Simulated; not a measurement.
# PIr$_{2}$ (Fm-3m) under several functionals

Plane-wave DFT with scalar-relativistic PAW potentials. The same structure was relaxed (cell and atoms, symmetry kept) in separate runs at each level. No spin polarisation.

```tsv
level	cutoff (eV)	k mesh	V (Å³/atom)	a (Å)	B0 (GPa)
PBEsol	420	14×14×14	14.113	5.533	305
PBE+D3(BJ)	420	14×14×14	14.150	5.537	–
r2SCAN	500	14×14×14	14.228	5.548	301
PBE	420	14×14×14	14.525	5.586	277
```

**Question.** Where does LDA (420 eV, k mesh 14×14×14) fall?

**Answer.** V (Å³/atom) 13.905, a (Å) 5.505. Its volume is the smallest of the set. The usual order of volumes, LDA < PBEsol < PBE, holds here (13.905, 14.113, 14.525 Å³/atom). As a rule LDA overbinds; PBEsol, built on the gradient expansion of slowly varying densities, lies between LDA and PBE; PBE's stronger gradient term for exchange weakens bonds. Adding D3 to PBE changes the volume by -2.6 %; the term is attractive, so it pulls cells in. In metals the pairwise form ignores screening by the conduction electrons, so it can pull in too far. r2SCAN lies 2.0 % under PBE in volume. B0 goes from 305.0 to 276.5 GPa as the volume grows by 2.9 %; on one curve with B' = 4.9 the volume alone, B ∝ V^(−B'), would give 264.8 GPa, and the rest of the difference is the functional's own stiffness.

Spin–orbit coupling is left out, which can shift energies with elements as heavy as these.

Time and hardware: 23 of the runs behind this (inputs of 3 atoms) needed 3.9 to 47 s of wall time each (median 5.5 s), on 1 to 4 threads of various Arm Neoverse and Intel Xeon processors (where recorded). Among them: PBE single point (7 runs), 3.9 to 4.5 s each on one thread; LDA cell relaxation, 47 s on one thread. This isn't a like-for-like benchmark. Some hosts were shared, and the program was a development build.
